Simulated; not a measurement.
NaIn, one cell by several methods

```xyz
4
Lattice="0.0000 3.6660 3.6660 3.6660 0.0000 3.6660 3.6660 3.6660 0.0000" Properties=species:S:1:pos:R:3 pbc="T T T"
Na    0.0000    0.0000    0.0000
Na    1.8330    1.8330    1.8330
In    3.6660    3.6660    3.6660
In    5.4990    5.4990    5.4990
```

Atoms are numbered in the order listed.

The cell is COD entry 1538895, as deposited and not checked against the literature; nothing was relaxed.

Spin–orbit coupling is left out, though it moves levels of the heavy atoms by tenths of an eV or more.

Levels of theory: DFT, PBE, PAW with the program's default frozen-core files, scalar-relativistic; DFT, PBE, all-electron PAW with datasets made for the crystal, scalar-relativistic; DFT, PBE, all-electron LAPW, scalar-relativistic.

For PAW: a Γ-centred 9×9×9 k mesh, Fermi–Dirac smearing of 0.08 eV, cutoff 420 eV, no spin polarisation. The crystal-made all-electron datasets (AE datasets) take a cutoff of 240 eV at this cell. LAPW targets a basis error of 1 meV/atom. The runs share mesh, smearing and spin set-up. Plane-wave (PAW) pressures include the program's estimate of the Pulay term.

Stress and pressure are positive in compression.

Levels count from the Fermi level.

| quantity | PAW | AE datasets | LAPW |
| --- | --- | --- | --- |
| pressure (GPa) | 1.42 | 1.43 | 1.43 |
| highest filled level at X (eV) | -0.107 | -0.107 | -0.107 |
| lowest empty level at X (eV) | 6.020 | 6.020 | 6.020 |
| highest filled level at U (eV) | -1.425 | -1.425 | -1.425 |
| lowest empty level at U (eV) | 0.171 | 0.171 | 0.171 |
| highest filled level at W (eV) | -2.479 | -2.479 | -2.479 |
| lowest empty level at W (eV) | 2.269 | 2.270 | 2.270 |

PAW's pressure differs from the LAPW value by about 0.01 GPa or less.

Run times: 3 timed runs behind this (inputs of 4 atoms) took 26 to 51 s of wall time each, on one thread (processor not recorded). Launch command: `dft run input.yaml --threads 1 --pin off --max-ram 3072MiB --backend cpu --events-out ev --progress --plain --runs-dir out`. The program was a development build.
